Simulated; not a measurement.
Sn2Pt: the effect of functional

The system is Sn2Pt.

```
Pt Sn
1.0
     0.00000    3.27551    3.27551
     3.27551    0.00000    3.27551
     3.27551    3.27551    0.00000
Pt Sn
1 2
Cartesian
  0.0000 0.0000 0.0000
  4.9133 4.9133 4.9133
  1.6378 1.6378 1.6378
```

The cell isn't the ideal one: volume scaled by 1.06.

Alike in all runs:

- Program: an electronic-structure code
- Task: single point
- Potentials or basis: built-in PAW
- k mesh: 7 × 7 × 7
- Occupations: fermi-dirac, width 0.05 eV
- Spin: no spin polarisation

One run gave: pressure -6.5 GPa. Which functional did it use?
A. LDA
B. r2SCAN
C. PBEsol

A.

```tsv
functional	cutoff	pressure (GPa)
LDA	420 eV (not typed: the program's choice for these potentials)	-6.5
PBEsol	420 eV (not typed: the program's choice for these potentials)	-4.3
r2SCAN	500 eV (not typed: the program's choice for these potentials)	-3.1
```

Caveats: the PAW data sets come from PBE, with cores solved anew for the run's functional, which leaves a small shift of forces and pressure.

Runs at the PBE level aren't shown here.

Wall times with 3 atoms in the input: PBEsol single point, 1.2 s; LDA single point, 1.6 s; r2SCAN single point, 3.2 s. They ran on 2 threads of Arm Neoverse V2. This isn't a like-for-like benchmark. The hosts were shared, and the program was a development build.
